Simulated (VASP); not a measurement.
Input of a VASP 6.6.1 run:

Contents of POSCAR:

```
LiO
1.0
    2.6716060000      0.0000000000      0.0000000000
    0.0000000000      2.6716060000      0.0000000000
    0.0000000000      0.0000000000      2.1318820000
O Li
1 1
Direct
    0.5000000000      0.5000000000      0.5000000000
    0.0000000000      0.0000000000      0.0000000000
```

The input INCAR.step1:

```
SYSTEM = LiO
ALGO     = Fast           ! electronic algorithm
EDIFF    = 1E-6           ! SCF threshold, eV
ENCUT    = 900            ! plane-wave cutoff, eV
GGA      = PE             ! functional
ISIF     = 2              ! what is computed and relaxed
ISMEAR   = -1             ! smearing method
LASPH    = .TRUE.         ! aspherical terms in the spheres
LCHARG   = .TRUE.         ! write CHGCAR
LREAL    = .FALSE.        ! projectors in reciprocal space
LWAVE    = .FALSE.        ! write WAVECAR
NBANDS   = 12             ! bands
NELM     = 100            ! most SCF steps
PREC     = Accurate       ! precision mode
SIGMA    = 0.05           ! smearing width, eV
```

Contents of KPOINTS.step1:

```
k-points
0
G
  10 10 12
  0 0 0
```

Contents of INCAR.step2:

```
SYSTEM = LiO
ALGO     = Fast           ! electronic algorithm
EDIFF    = 1E-6           ! SCF threshold, eV
ENCUT    = 900            ! plane-wave cutoff, eV
GGA      = PE             ! functional
ICHARG   = 11             ! starting density
ISIF     = 2              ! what is computed and relaxed
ISMEAR   = 0              ! smearing method
LASPH    = .TRUE.         ! aspherical terms in the spheres
LCHARG   = .FALSE.        ! write CHGCAR
LREAL    = .FALSE.        ! projectors in reciprocal space
LWAVE    = .FALSE.        ! write WAVECAR
NBANDS   = 12             ! bands
NELM     = 100            ! most SCF steps
PREC     = Accurate       ! precision mode
SIGMA    = 0.05           ! smearing width, eV
```

KPOINTS.step2

```
path GXMGZRAZ,XR,MA
10
line-mode
reciprocal
 0.0000000000  0.0000000000  0.0000000000  G
 0.0000000000  0.5000000000  0.0000000000  X

 0.0000000000  0.5000000000  0.0000000000  X
 0.5000000000  0.5000000000  0.0000000000  M

 0.5000000000  0.5000000000  0.0000000000  M
 0.0000000000  0.0000000000  0.0000000000  G

 0.0000000000  0.0000000000  0.0000000000  G
 0.0000000000  0.0000000000  0.5000000000  Z

 0.0000000000  0.0000000000  0.5000000000  Z
 0.0000000000  0.5000000000  0.5000000000  R

 0.0000000000  0.5000000000  0.5000000000  R
 0.5000000000  0.5000000000  0.5000000000  A

 0.5000000000  0.5000000000  0.5000000000  A
 0.0000000000  0.0000000000  0.5000000000  Z

 0.0000000000  0.5000000000  0.0000000000  X
 0.0000000000  0.5000000000  0.5000000000  R

 0.5000000000  0.5000000000  0.0000000000  M
 0.5000000000  0.5000000000  0.5000000000  A
```

Potentials or basis: VASP PAW PBE potentials, release 64 (O_GW, Li_sv_GW).

Launch:

```bash
$ cat potpaw_PBE.64/O_GW/POTCAR potpaw_PBE.64/Li_sv_GW/POTCAR > POTCAR
$ cp INCAR.step1 INCAR
$ cp KPOINTS.step1 KPOINTS
$ mpirun -np 1 vasp_std > vasp.out
$ cp INCAR.step2 INCAR
$ cp KPOINTS.step2 KPOINTS
$ mpirun -np 1 vasp_std > vasp.out
```

(1) Predict the band gap along the path.

## Answers

(1) none (metal or under the smearing width).

Caveat: the log is that of the step along the path at fixed density, whose energy, stress, charges and moments have no meaning; an odd number of electrons without spin polarisation forces a metal; a magnetic or distorted state may lie lower.

Run time: the PBE band structure behind this (2 atoms in its input) took 50 s on one MPI rank of Intel Xeon Platinum 8488C (Sapphire Rapids). The host was shared with other jobs.
